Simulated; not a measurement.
What a change of settings does to a run on Rb

The cell is the one relaxed in the Materials Project (mp-639755), not relaxed further here; entries there can be hypothetical.

First run: DFT, r2SCAN, all-electron LAPW, scalar-relativistic.

Command: `dft run input.yaml --threads 1 --pin off --max-ram 2048MiB --backend cpu --events-out ev --progress --plain --runs-dir out` The run took 9.8 s on 1 thread of Intel(R) Xeon(R) Platinum 8259CL CPU @ 2.50GHz (Skylake/Cascade Lake), on a shared host, peak memory 0.33 GiB.

```yaml
crystal:
  lattice:
    - [-2.9545118615, 2.9545118615, 2.7308451955]
    - [2.9545118615, -2.9545118615, 2.7308451955]
    - [2.9545118615, 2.9545118615, -2.7308451955]
  atoms:
    - { symbol: Rb, position: [0.0, 0.0, 0.0] }
kpoints:
  mp_grid: { grid: [10, 10, 10] }
  band_path:
    path:
      - [0.0, 0.0, 0.0]
      - [0.0, 0.0, 0.5]
      - [-0.5, 0.5, 0.5]
      - [0.0, 0.0, 0.0]
      - [0.4635810398, 0.4635810398, -0.4635810398]
      - [-0.4635810398, 0.5364189602, 0.4635810398]
      - [-0.5, 0.5, 0.5]
      - [0.0, 0.0, 0.5]
      - [0.25, 0.25, 0.25]
    npoints: 14
scf:
  occupations: { method: fermi_dirac, width: 0.08 }
hamiltonian:
  xc: r2scan
  pseudopotentials: { kind: all_electron, lapw: { basis_error: 0.0005 } }
output:
  forces: true
  stress: true
  eigenvalues: true
  populations: true
  dos: { projected: true, de: 0.2, e_range: [-14, 8] }
```

Result: converged; pressure -0.01 GPa; 8 SCF iterations.

A second input differs as follows:

```diff
@@ -22,4 +22,6 @@
 scf:
   occupations: { method: fermi_dirac, width: 0.08 }
+  conv_thr: 400
+  max_iter: 50
 hamiltonian:
   xc: r2scan
@@ -30,4 +32,3 @@
   eigenvalues: true
   populations: true
-  dos: { projected: true, de: 0.2, e_range: [-14, 8] }
```

**Question.** What is wrong with it, and what does the program do?

**Answer.** The fault is a keyword of another program. The run refused before any iteration. The log ends:
```
23 |   occupations: { method: fermi_dirac, width: 0.08 }
24 |   conv_thr: 400
   |   ^ unknown field `conv_thr`, expected one of max_iter, algorithm, n_extra_bands, self_checks, convergence, lower_state_search, omitted_lower_state_checks, lower_solution_reach, mixing, occupations, eigensolver, initial_density, exx
25 |   max_iter: 50
26 | hamiltonian:
   |
```
